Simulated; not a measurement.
Runs of the program on CdSnAs2. It takes space group I-42d (No. 122, tetragonal). The conventional cell has a = 6.146 Å, b = 6.146 Å, c = 12.042 Å, α = 90.00°, β = 90.00°, γ = 90.00°. Sn (site symmetry -4) has 4 As at 2.63 Å as nearest neighbours. Cd (site symmetry -4) is surrounded by 4 As at 2.66 Å. Around As (site symmetry 2) lie 2 Sn at 2.63 Å and 2 Cd at 2.66 Å. The cell is a database's computed one.

```csv
level,gap on the mesh (eV),pressure (GPa),relaxed volume (Å³/atom)
PBEsol,0.11,0.0,(a)
PBEsol+D3(BJ),0.11,0.0,27.05
PBEsol+D4,0.11,0.0,27.39
PBEsol+D3(BJ)-ATM,0.11,0.0,27.15
```

Alike in all rows: task relaxation of cell and atoms; potentials or basis built-in PAW; no spin polarisation; cell relaxed; k mesh 6 × 6 × 6; cutoff (eV) 420; smearing fermi-dirac 0.05 eV.

**Question.** Fill in the values left out.

**Answer.** (a) 27.95.

Caveats: the plane-wave basis is chosen anew once the cell has moved, so the energies of steps on either side of that aren't comparable; spin-orbit coupling is left out, which moves the levels of the heavy elements; the PAW data sets come from PBE, with cores solved anew for the run's functional, which leaves a small shift of forces and pressure.

A k mesh can miss the band edges, and the runs leave out spin-orbit coupling on As, Cd, Sn.

Time and hardware: 4 timed runs behind this (inputs of 8 atoms) took 60 to 70 s of wall time each, on 4 threads of Arm Neoverse V2. For example: PBEsol cell relaxation, 60 s; PBEsol+D3(BJ) cell relaxation, 64 s; PBEsol+D4 cell relaxation, 70 s. Each time covers all that its run computed. The hosts were shared, so the times are rough. The program was a development build.
